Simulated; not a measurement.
A (001) slab of Bi$_{2}$Te$_{3}$ (R-3m (No. 166)), 10 planes, outer planes Bi (top) and Bi (bottom), with 10 atoms (Bi4Te6) in a surface cell of A = 17.295 Å², as cut from the bulk:

```
CELL_PARAMETERS angstrom
4.46881 0.00000 0.00000
-2.23441 3.87011 0.00000
0.00000 0.00000 32.46592
ATOMIC_POSITIONS crystal
Bi 0.66667 0.33333 0.23101
Te 0.00000 0.00000 0.28619
Te 0.33333 0.66667 0.34820
Te 0.66667 0.33333 0.41020
Bi 0.00000 0.00000 0.46539
Bi 0.33333 0.66667 0.53461
Te 0.66667 0.33333 0.58980
Te 0.00000 0.00000 0.65180
Te 0.33333 0.66667 0.71380
Bi 0.66667 0.33333 0.76899
```

Computed with an electronic-structure code, DFT PBE, scalar-relativistic, plane waves, PAW. Settings: cutoff 420 eV, Γ-centred mesh 9×9×1 on the computed 10-atom cell, Gaussian smearing of 0.10 eV; no spin polarisation.

Against the same 10 atoms in the bulk, the slab as cut lies 0.675 eV higher and the relaxed slab 0.641 eV higher.

(1) Work out the surface energy before and after relaxation.

(2) What is the ideal work of this cut, per area?

## Answers

(1) The slab has two faces, so γ = (E_slab − N·E_bulk)/(2A), the mean of both. As cut: 0.675/(2 × 17.295) = 0.0195 eV/Å², and 1 eV/Å² = 16.02 J/m², so γ = 0.31 J/m². Relaxed: 0.641/(2 × 17.295) = 0.0185 eV/Å² = 0.30 J/m². Relaxation recovers 5 % of the cost of cutting.

(2) Griffith's ideal work is 2γ: 0.63 J/m² if the new faces stay rigid, 0.59 J/m² if they relax. Other cuts parallel to this plane can cost less. One thickness was run, 10 planes, so γ can still shift with it.

Wall time of the runs, where recorded: PBE single point (2 runs, 5 to 10 atoms), 21 to 84 s each; PBE relaxation (10 atoms), 6 min. They ran on one thread of AMD EPYC 9R45 (Zen 5), where recorded. The times give a sense of scale, and aren't a controlled comparison. Some hosts were shared with other jobs. The program was a development build.
